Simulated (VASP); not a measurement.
# LiHPd (P4/mmm) in VASP: a series of runs, part 2 of 2

VASP 6.6.1.

### Step 3. Electric field gradients, LDA

Input file INCAR:

```
ALGO = Fast ; EDIFF = 1E-8
ENCUT = 520 ; ISIF = 2
ISMEAR = -1 ; LASPH = T
LCHARG = F ; LEFG = T
LREAL = F ; LWAVE = F
NBANDS = 14 ; NELM = 100
PREC = Accurate ; SIGMA = 0.03
```

Input file KPOINTS:

```
k-points
0
Gamma
  15 15 11
```

Input file POSCAR:

```
LiHPd
1.0
    2.7794667000      0.0000000000      0.0000000000
    0.0000000000      2.7794667000      0.0000000000
    0.0000000000      0.0000000000      3.9043154300
Li H Pd
1 1 1
Direct
    0.5000000000      0.5000000000      0.5000000000
    0.5000000000      0.5000000000      0.0000000000
    0.0000000000      0.0000000000      0.0000000000
```

Potentials or basis: VASP PAW LDA potentials, release 64 (Li_sv, H, Pd).

Run with:

```console
$ cat potpaw_LDA.64/Li_sv/POTCAR potpaw_LDA.64/H/POTCAR potpaw_LDA.64/Pd/POTCAR > POTCAR
$ mpirun -np 1 vasp_std > vasp.out
```

OUTCAR:

```text
EDIFF = 1E-8
   ENCUT = 520
   ISIF = 2
   ISMEAR = -1
   LASPH = T
   LREAL = F
   NELM = 100
   PREC = Accurate

 ion  position               nearest neighbor table
   1  0.500  0.500  0.500-   3 2.77   3 2.77   3 2.77   3 2.77   3 2.77   3 2.77   3 2.77   3 2.77

   2  0.500  0.500  0.000-   3 1.97   3 1.97   3 1.97   3 1.97
   3  0.000  0.000  0.000-   2 1.97   2 1.97   2 1.97   2 1.97   1 2.77   1 2.77   1 2.77   1 2.77
                             1 2.77   1 2.77   1 2.77   1 2.77

  LATTYP: Found a simple tetragonal cell.
 ALAT       =     2.7794667000
 C/A-ratio  =     1.4046994807

  Lattice vectors:

 A1 = (   2.7794667000,   0.0000000000,   0.0000000000)
 A2 = (   0.0000000000,   2.7794667000,   0.0000000000)
 A3 = (   0.0000000000,   0.0000000000,   3.9043154300)

Analysis of symmetry for initial positions (statically):
=====================================================================
 Subroutine PRICEL returns:
 Original cell was already a primitive cell.

 Routine SETGRP: Setting up the symmetry group for a
 simple tetragonal supercell.

 Subroutine GETGRP returns: Found 16 space group operations
 (whereof 16 operations were pure point group operations)
 out of a pool of 16 trial point group operations.

The static configuration has the point symmetry D_4h.

Analysis of symmetry for dynamics (positions and initial velocities):
=====================================================================
 Subroutine PRICEL returns:
 Original cell was already a primitive cell.

 Routine SETGRP: Setting up the symmetry group for a
 simple tetragonal supercell.

 Subroutine GETGRP returns: Found 16 space group operations
 (whereof 16 operations were pure point group operations)
[... 559 lines left out ...]
      6       3.6561      2.00000
      7       3.8019      2.00000
      8       9.1558      0.00000
      9      12.0888      0.00000
     10      12.2730      0.00000
     11      16.4939      0.00000
     12      18.4041      0.00000
     13      19.1233      0.00000
     14      20.9532      0.00000

 [... further k-points ...]
[... 5 lines left out ...]
  --------------------------------------------------------------------------------------
  -------------------------------------------------------------------------------------
  Total       -1.1723638     -1.1723638     -0.4838772      0.0000000     -0.0000000      0.0000000
  in kB      -62.2737658    -62.2737658    -25.7026491      0.0000000     -0.0000000      0.0000000
  external PRESSURE =     -50.0833936 kB  Pullay stress =       0.0000000 kB

 VOLUME and BASIS-vectors are now :
 -----------------------------------------------------------------------------
  energy-cutoff  :      520.00
  volume of cell :       30.16
      direct lattice vectors                 reciprocal lattice vectors
     2.779466700  0.000000000  0.000000000     0.359781249  0.000000000  0.000000000
     0.000000000  2.779466700  0.000000000     0.000000000  0.359781249  0.000000000
     0.000000000  0.000000000  3.904315430     0.000000000  0.000000000  0.256126847

 POSITION                                       TOTAL-FORCE (eV/Angst)
 -----------------------------------------------------------------------------------
      1.38973      1.38973      1.95216         0.000000      0.000000      0.000000
      1.38973      1.38973      0.00000         0.000000      0.000000      0.000000
      0.00000      0.00000      0.00000         0.000000      0.000000      0.000000
 -----------------------------------------------------------------------------------
    total drift:                                0.000000      0.000000      0.000000

  FREE ENERGIE OF THE ION-ELECTRON SYSTEM (eV)
  ---------------------------------------------------
  free  energy   TOTEN  =       -13.4324385324 eV

  energy  without entropy=      -13.4312036953  energy(sigma->0) =      -13.43182111

 Electric field gradients (V/A^2)
---------------------------------------------------------------------
 ion       V_xx      V_yy      V_zz      V_xy      V_xz      V_yz
---------------------------------------------------------------------
   1       0.116     0.116    -0.231    -0.000    -0.000    -0.000
   2       0.142     0.142    -0.284    -0.000     0.000     0.000
   3     -65.992   -65.992   131.985    -0.000    -0.000     0.000
---------------------------------------------------------------------

 Electric field gradients after diagonalization (V/A^2)
 (convention: |V_zz| > |V_xx| > |V_yy|)
----------------------------------------------------------------------
 ion       V_xx      V_yy      V_zz     asymmetry (V_yy - V_xx)/ V_zz
----------------------------------------------------------------------
   1       0.116     0.116    -0.231       0.000
   2       0.142     0.142    -0.284       0.000
   3     -65.992   -65.992   131.985       0.000
----------------------------------------------------------------------

           NMR quadrupolar parameters

 Cq : quadrupolar parameter    Cq=e*Q*V_zz/h
 eta: asymmetry parameters     (V_yy - V_xx)/ V_zz
 Q  : nuclear electric quadrupole moment in mb (millibarn)
----------------------------------------------------------------------
 ion       Cq(MHz)       eta       Q (mb)
----------------------------------------------------------------------
   1      -0.001       0.000       1.000
   2      -0.001       0.000       1.000
   3       0.319       0.000       1.000
----------------------------------------------------------------------
```

stdout:

```text
[... 35 lines left out ...]
```

Wall time 73 s (1 thread of Intel Xeon Platinum 8488C (Sapphire Rapids), shared host); peak memory 0.21 GiB.

Results:

```
Free energy            : -13.4324 eV
Band gap on the k mesh : none (metal or under the smearing width)
```

Electric field gradients, principal values (V/Å²):
| atom | Vxx | Vyy | Vzz |
| --- | --- | --- | --- |
| 1 Li | 0.116 | 0.116 | -0.231 |
| 2 H | 0.142 | 0.142 | -0.284 |
| 3 Pd | -65.992 | -65.992 | 131.985 |

Caveat: the cutoff is under 1.25 times the usual one of these potentials, so pressure, stress and relaxed cells hold a basis-set (Pulay) error.
